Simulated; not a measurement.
Molecular dynamics on a 1×1×1 supercell (8 atoms) of ZnSiAs2 (I-42d), relaxed with r2SCAN. Forces come from r2SCAN in a PAW code: a Langevin thermostat at fixed volume, 450 K, steps of 2 fs. Classical nuclei, no spin polarisation; a few dozen steps show the first response, not equilibrium.

```yaml
crystal:
  lattice:
    - [-2.8022015652, 2.8022015652, 5.4649847513]
    - [2.8022015652, -2.8022015652, 5.4649847513]
    - [2.8022015652, 2.8022015652, -5.4649847513]
  atoms:
    - { symbol: Zn, position: [0.0, 0.0, 0.0] }
    - { symbol: Zn, position: [0.75, 0.25, 0.5] }
    - { symbol: Si, position: [0.5, 0.5, 0.0] }
    - { symbol: Si, position: [0.25, 0.75, 0.5] }
    - { symbol: As, position: [0.875, 0.8621413946, 0.4871413946] }
    - { symbol: As, position: [0.1378586054, 0.625, 0.0128586054] }
    - { symbol: As, position: [0.6121413946, 0.125, 0.9871413946] }
    - { symbol: As, position: [0.375, 0.3878586054, 0.5128586054] }
kpoints:
  mp_grid: { grid: [4, 4, 4] }
hamiltonian:
  xc: r2scan
scf:
  occupations: { method: fermi_dirac, width: 0.039 }
md:
  ensemble: nvt_langevin
  temperature: 450
  timestep: 2.0
  n_steps: 40
  initial_velocities: maxwell_boltzmann
  seed: 2138
```

Command: `dft run input.yaml --threads 4 --pin off --max-ram 4608MiB --backend cpu --events-out ev --progress --plain --runs-dir out`. It ended after 7.6 min on 4 threads of Arm Neoverse N1, with other jobs on the host, load about 0.9 per core; peak host memory 1.5 GiB.

```csv
step,t (fs),T (K),free energy F from step 0 (meV/atom),kinetic energy (meV/atom),largest force (eV/Å)
0,0,394,0.0,50.9,0.00
1,2,393,0.4,50.8,0.18
2,4,397,1.7,51.3,0.36
3,6,391,3.7,50.6,0.54
4,8,419,6.4,54.2,0.70
5,10,406,9.7,52.4,0.84
6,12,430,13.6,55.6,0.96
7,14,380,17.8,49.2,1.04
8,16,346,21.9,44.8,1.09
9,18,315,25.7,40.7,1.24
10,20,318,29.4,41.1,1.42
11,22,332,33.1,42.9,1.61
12,24,360,36.7,46.6,1.81
13,26,363,40.4,46.9,1.99
14,28,315,43.9,40.7,2.16
15,30,345,46.9,44.6,2.29
16,32,342,49.5,44.2,2.40
17,34,318,51.9,41.1,2.49
```

The temperature starts at 394 K, is lowest at step 14 (315 K, 28 fs) and ends at 318 K. The thermostat hasn't had time to restore it. The first value is 7/8 of the setting, since velocities are drawn without the motion of the centre of mass and T is counted over all atoms. By the last step the atoms have moved 0.11 Å in the root mean square, the drift of the whole cell taken out, 0.16 Å at most. The job's limit cut the run after 17 of 40 steps.

Positions (Å) and forces (eV/Å) at step 17:
```
Zn  -0.065   0.088  -0.108     0.560  -0.188   0.768
Zn   0.072   2.703   2.792    -1.183   0.630   0.232
Si  -0.016   0.079   5.515    -0.026  -0.709   0.012
Si   2.833  -0.093   2.726    -0.360   0.745   0.017
As   1.444   1.405   6.830    -0.296  -0.168   0.007
As   1.339  -1.385   4.054    -0.141   1.312   0.488
As   1.368   4.165  -1.350    -0.127  -0.428  -0.012
As   1.394   1.445   1.471     1.572  -1.195  -1.512
```
